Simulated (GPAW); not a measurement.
Runs of GPAW 26.7.0 on ZrSeS. Symmetry: P3m1, No. 156, trigonal system. Conventional cell: a = 3.750 Å, b = 3.750 Å, c = 6.235 Å, α = 90.00°, β = 90.00°, γ = 120.00°. Zr (site symmetry 3m) has 3 S at 2.57 Å and 3 Se at 2.70 Å as nearest neighbours. Se (site symmetry 3m) has 3 Zr at 2.70 Å as nearest neighbours. S (site symmetry 3m) has 3 Zr at 2.57 Å as nearest neighbours. The cell comes from a database or a generator and needn't be the stable form of this composition.

| task | level | potentials or basis | cell | k mesh | optimizer | fmax | max steps | convergence | target pressure | gap on the mesh (eV) | pressure (GPa) | largest force (eV/Å) |
| --- | --- | --- | --- | --- | --- | --- | --- | --- | --- | --- | --- | --- |
| single point | TB-mBJ | GPAW PAW data sets for LDA (gpaw-data 1.2.1), pw | as given | 8 × 8 × 4 | - | - | - | - | - | 1.14 | - | - |
| relaxation of cell and atoms | PBEsol | PAW data sets generated in the run's folder for this functional, pw | relaxed | 6 × 6 × 3 | BFGS | 0.02 eV/Å | 60 | density=1e-05 forces=0.0001 | - | (a) | 0.0 | - |
| relaxation of cell and atoms | PBEsol | PAW data sets generated in the run's folder for this functional, pw | relaxed to 5 GPa | 6 × 6 × 3 | BFGS | 0.02 eV/Å | 60 | density=1e-05 forces=0.0001 | 5 GPa | none | 5.0 | 0.01 |
| relaxation of cell and atoms | PBEsol | PAW data sets generated in the run's folder for this functional, pw | relaxed to 2 GPa | 6 × 6 × 3 | BFGS | 0.02 eV/Å | 60 | density=1e-05 forces=0.0001 | 2 GPa | 0.29 | 2.0 | 0.01 |

Alike in all rows: no spin polarisation; cutoff (eV) 600; smearing fermi-dirac 0.05 eV.

Q: Estimate the missing entries.

A: (a) 0.47.

Caveats: the real-space grid changes only in steps as the cell moves (some runs); this functional lacks dispersion, which binds the layers, so the pressure and a relaxed spacing across them are unreliable (some runs); an odd mesh through Γ misses points on the zone boundary, where band edges often lie (some runs); a model potential gives levels but no total energy (some runs); the PAW data sets were made with another functional, which shifts forces and pressure a little (some runs).

A k mesh can miss the band edges, and the runs leave out spin-orbit coupling on Se, Zr.

A gap of «none» marks a metal or a gap under the smearing width.

Wall time of the runs with 3 atoms in the input: PBEsol cell relaxation (3 runs), 2.9 to 3.5 min each; TB-mBJ single point, 4 min. They ran on one thread of Arm Neoverse V2. The times give a sense of scale, and aren't a controlled comparison. The hosts were shared with other jobs.
